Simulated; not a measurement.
# ScF3: the band gap up the ladder of functionals

One table from this session's results is given with a row withheld; the runs are named, their logs left out.

The runs shown are made with an electronic-structure code. PAW datasets, plane waves. Computed at 0 K without zero-point motion; spin polarisation is off.

## Starting point

The cell was relaxed beforehand with r2SCAN.

Space group Pm-3m (No. 221), cubic; a = 4.030 Å in the conventional setting, 16.36 Å³ an atom. Sc has 6 F at 2.01 Å; F has 2 Sc at 2.01 Å.

Structure file:

Space group Pm-3m (No. 221). a = 4.030 Å, b = 4.030 Å, c = 4.030 Å, α = 90.00°, β = 90.00°, γ = 90.00°
```tsv
atom	site	symmetry	x	y	z
Sc	1a	m-3m	0.0000	0.0000	0.0000
F	3d	4/mm.m	0.0000	0.0000	0.5000
```

Set-up of the first run:

input.yaml

```yaml
crystal:
  lattice:
    - [2.8493599367, 1.6450787265, 2.3267374852]
    - [-2.8493599367, 1.6450787265, 2.3267374852]
    - [0.0, -3.290157453, 2.3267374852]
  atoms:
    - { symbol: Sc, position: [0.0, 0.0, 0.0] }
    - { symbol: F, position: [0.5, 0.0, 1.0] }
    - { symbol: F, position: [1.0, 0.5, 0.0] }
    - { symbol: F, position: [0.0, 1.0, 0.5] }
kpoints:
  mp_grid: { grid: [6, 6, 6] }
  band_path:
    path:
      - [[0.0, 0.0, 0.0], [-3.507677177466e-05, -1.636569028882e-17, -0.4999999987694], [-7.01560045681e-05, -0.5, -0.5000350780022], [0.0, 0.0, 0.0], [0.4999298415345, -0.5, -0.5000350780022], [-3.507677177466e-05, -1.636569028882e-17, -0.4999999987694]]
      - [[0.4999298415345, -0.5, -0.5000350780022], [-7.01560045681e-05, -0.5, -0.5000350780022]]
    npoints: 10
hamiltonian:
  xc: pbe
scf:
  occupations: { method: fermi_dirac, width: 0.02 }
  n_extra_bands: 5
output:
  forces: true
  stress: true
  eigenvalues: true
  write_density: true
  write_potential: true
  elf: true
  volumetric_format: npy
```

Run with:

```bash
> dft run input.yaml --threads 2 --pin off --max-ram 2211MiB --backend cpu --events-out ev --progress --plain --runs-dir out
```

Steps of the session up to this table: PBE band path; r2SCAN at the same geometry; Single point with HSE06; PBE0 at the same geometry; LDA at the same geometry; One-shot GW from PBE; G0W0 on PBE; DDH-PBE0; Hartree-Fock at the same geometry; r2SCAN0.

One table of the session follows, with a row left open; its other results are not shown here.

```
                     level  gap (eV)
                       PBE      6.28
                    r2SCAN      6.98
                     HSE06      8.80
                      PBE0         ?
                       LDA      6.15
G0W0@PBE (484 empty bands)     10.91
                  DDH-PBE0     12.36
              Hartree-Fock     19.00
                   r2SCAN0     10.12
```

Estimate the missing values for PBE0.

**Answer.** gap (eV): 9.59. In the column «gap (eV)» it lies between HSE06 (8.80) and r2SCAN0 (10.12).

Meshes: PBE 6×6×6, r2SCAN 6×6×6, HSE06 4×4×4, PBE0 4×4×4, LDA 6×6×6, DDH-PBE0 4×4×4, Hartree-Fock 4×4×4, r2SCAN0 4×4×4

In words: LDA gives the least gap, 6.15 eV, and Hartree-Fock the largest, 19.00 eV. Against G0W0@PBE, PBE is short by 4.63 eV, at 58 % of it, and r2SCAN 64 %. PBE0 lies 0.79 eV above HSE06, which differs from it by screening the long-range exchange. Hartree-Fock lies above G0W0@PBE by 8.1 eV. No extrapolation in bands, cutoff or mesh was made for G0W0.

Caveats from the session: Warnings in the runs' records: stress scf threshold loose, stress exchange threshold loose, qp edge doubted.

Run times: 10 timed runs behind this (inputs of 4 atoms) needed 1.6 s to 7.4 min of wall time each (median 45 s), on 2 threads (processor not recorded). For example: LDA single point, 1.6 s; PBE band structure, 2.4 s; r2SCAN single point, 3.6 s; PBE0 single point, 35 s; HSE06 single point, 39 s; r2SCAN0 single point, 63 s. This isn't a like-for-like benchmark. The program was a development build.
